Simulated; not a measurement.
**Size and volume across substitutions in Si**

All numbers below come from DFT r2SCAN, scalar-relativistic, plane waves, PAW. Run with 500 eV cutoff, 12×12×6 k-mesh, Gaussian smearing of 0.02 eV, no spin polarisation.

The relaxed crystal:

```cif
data_structure
_symmetry_space_group_name_H-M 'P6_3/mmc'
_symmetry_Int_Tables_number 194
_cell_length_a 3.8319
_cell_length_b 3.8319
_cell_length_c 6.3418
_cell_angle_alpha 90.000
_cell_angle_beta 90.000
_cell_angle_gamma 120.000
_cell_volume 80.64
loop_
_atom_site_label
_atom_site_type_symbol
_atom_site_symmetry_multiplicity
_atom_site_Wyckoff_symbol
_atom_site_fract_x
_atom_site_fract_y
_atom_site_fract_z
_atom_site_occupancy
Si1 Si 4 f 0.33333 0.66667 0.06309 1
```

The Si site (4 of 4 atoms in the primitive cell) was filled with other elements, and cell and atoms were relaxed; all kept the space group, which the relaxation cannot lower (axis ratios that it leaves free still change). L is the cube root of the primitive cell's volume, r the tabulated covalent radius (Cordero; sp³ for C, low spin for Mn, Fe and Co). The settings named are the parent's; mesh and smearing follow each cell.

Spin-orbit coupling is left out, which matters for the bands and energies of heavy elements.

| element | r (Å) | V (Å³/atom) | L (Å) | gap (eV) | ΔH_f (eV/atom) |
| --- | --- | --- | --- | --- | --- |
| C | 0.76 | 5.66 | 2.828 | 3.59 | 0.141 |
| Si | 1.11 | 20.16 | 4.320 | 0.61 | 0.012 |
| Pb | 1.46 | 42.10 | 5.522 | metal | 0.216 |

Energies of formation count from the elements' standard states in the same functional (gases as molecules, bromine and mercury as crystals, carbon as graphite, phosphorus as black phosphorus), at zero temperature and without zero-point motion.

Gaps are generalised Kohn–Sham gaps over the whole zone.

Q: Estimate the volume per atom with Ge (r = 1.20 Å) from a straight line of L against r. How good is the estimate?

A: Least squares gives L = -0.048 + 3.848 r (Å), with an rms miss of 0.069 Å, so L = 4.570 Å and V = L³/4 = 23.86 Å³/atom. The calculation gives 22.82 Å³/atom: the estimate is off by +4.5 % (0.067 Å in L), no more than the line's rms miss. One radius scale serves well here. Ge shares its group with C, Si, Pb, so it has as many valence electrons, though the shells beneath differ.

Q: And its gap and formation energy?

A: Ge is gapped by 0.10 eV, with ΔH_f = 0.015 eV/atom, within the range of this series. A positive value puts it above the separated elements.

Run times: 12 of the runs behind this took 2.8 s to 3.5 min of wall time each (median 17 s), on one thread of various AMD EPYC, Arm Neoverse and Intel Xeon processors (where recorded). Launch command of the longest: `dft run input.yaml --threads 1 --pin off --max-ram 2560MiB --backend cpu --events-out ev --progress --plain --runs-dir out`. Some hosts were shared, so the times are rough. The program was a development build.
